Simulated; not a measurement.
**How much do the gradients of SiC with Ni replacing C depend on the method?**

Cell: a supercell of SiC (wurtzite type, P6_3mc) built from a COD entry, with the ions relaxed around the defect (PBE).

```
CELL_PARAMETERS angstrom
6.15200 0.00000 0.00000
-3.07600 5.32779 0.00000
0.00000 0.00000 10.09600
ATOMIC_POSITIONS crystal
Si 0.16721 0.33376 0.98360
Si 0.16740 0.33386 0.49328
Si 0.17212 0.83621 0.00315
Si 0.16612 0.83323 0.50638
Si 0.66485 0.32897 0.00314
Si 0.66803 0.33509 0.50635
Si 0.66485 0.83618 0.00314
Si 0.66803 0.83326 0.50636
Si 0.34226 0.15885 0.26271
Si 0.33498 0.16615 0.74818
Si 0.34232 0.68378 0.26274
Si 0.33499 0.66916 0.74818
Si 0.81769 0.15897 0.26261
Si 0.83199 0.16615 0.74818
Si 0.83400 0.66713 0.25021
Si 0.83400 0.66716 0.75681
Ni 0.16760 0.33400 0.18594
C 0.16734 0.33384 0.68557
C 0.16868 0.83449 0.19065
C 0.16174 0.83103 0.69021
C 0.66667 0.33244 0.19063
C 0.67011 0.33939 0.69021
C 0.66668 0.83452 0.19064
C 0.67011 0.83103 0.69021
C 0.33899 0.16225 0.44896
C 0.33803 0.16302 0.93049
C 0.33899 0.67708 0.44898
C 0.33803 0.67532 0.93048
C 0.82425 0.16228 0.44890
C 0.82570 0.16300 0.93047
C 0.83405 0.66718 0.43903
C 0.83396 0.66713 0.94360
```

Sites (sets of like atoms) are named by element and the number of their first atom in this list.

First run. Method: Kohn–Sham DFT, PBE, plane waves and PAW, scalar-relativistic, collinear spin, 420 eV cutoff, Γ-centred 4×4×2 k-points, Fermi–Dirac smearing 0.01 eV, cell charge -2. Start moments as typed (μB): 2 on each Ni, none on the rest.

```
site  atom  V_zz (10²¹ V/m²)     η  m (μB)
 Si1     1             -6.64  0.00    0.00
 Si2     2              2.28  0.00    0.00
 Si3     3             -0.61  0.02    0.00
 Si4     4              0.36  0.58    0.00
 Si5     5             -0.61  0.01    0.00
 Si6     6              0.36  0.58    0.00
 Si9     9             -2.99  0.03    0.02
Si13    13             -2.98  0.04    0.02
Si15    15              0.80  0.00    0.00
  Ni    17            -10.72  0.00    0.09
 C19    19              0.47  0.47    0.03
 C21    21              0.47  0.47    0.03
 C25    25             -0.52  0.53    0.00
 C29    29             -0.52  0.53    0.00
```

Second run. The same atoms and settings, except that a Hubbard term is added (U = 6.0 eV on Ni d).

**Question.** What does the second run give?

**Answer.** 

```
site  atom    V_zz     η  change of V_zz  m (μB)
 Si1     1   -6.56  0.00           +0.08    0.00
 Si2     2    2.27  0.00           -0.01    0.00
 Si3     3   -0.59  0.02           +0.02    0.00
 Si4     4    0.34  0.71           -0.02    0.00
 Si5     5   -0.59  0.02           +0.02    0.00
 Si6     6    0.34  0.70           -0.02    0.00
 Si9     9   -2.60  0.03           +0.39    0.02
Si13    13   -2.59  0.03           +0.39    0.02
Si15    15    0.77  0.00           -0.03    0.00
  Ni    17  -11.09  0.00           -0.37    0.07
 C19    19    0.45  0.37           -0.02    0.03
 C21    21    0.44  0.36           -0.03    0.03
 C25    25   -0.49  0.57           +0.03    0.00
 C29    29   -0.49  0.57           +0.03    0.00
```

The largest change of V_zz is on Si9, from -2.99 to -2.60. In per cent, |V_zz| changes by -13 to 0 on Si, +3 on Ni (all sites that start above 2). The table leaves out 7 of the 21 sites, with |V_zz| up to 1.36; their tensors move by 0.02 at most along any direction. The statements above cover all sites.

The defect repeats with the cell of 32 atoms, so it feels its images: sites between two images don't show the values beside a lone defect, and zeros or small values of η there can come from the images' arrangement. C and Si carry a gradient in the pure host already, so the values there aren't the defect's effect alone. A uniform background compensates the cell's charge. The defect cell has no gap above 0.1 eV on its mesh, so the values can hang on the smearing and the k-mesh. With these PAW files V_zz is typically within 2 to 3 % of all-electron values, but misses above 10 % occur on Ni. The run lost most of its start moments on Ni; a state with other moments may lie lower.
For the first run: The centre was started off its lattice site, so that it could distort. The cell keeps the host's lattice, where the PBE pressure is 7 GPa (in a charged cell this depends on the convention for the mean potential).
For the second run: The cell keeps the host's lattice, where the PBE+U pressure is 7 GPa (in a charged cell this depends on the convention for the mean potential).

Run times: of two timed runs behind this (inputs of 32 atoms), the shorter took 1.8 min of wall time and the longer 2.3 min, on 4 threads of Intel Xeon Platinum 8488C (Sapphire Rapids). Launch command: `dft run input.yaml --threads 4 --pin off --max-ram 8192MiB --backend cpu --events-out ev --progress --plain --runs-dir out`. The machines were shared, so the times are rough. The program was a development build.
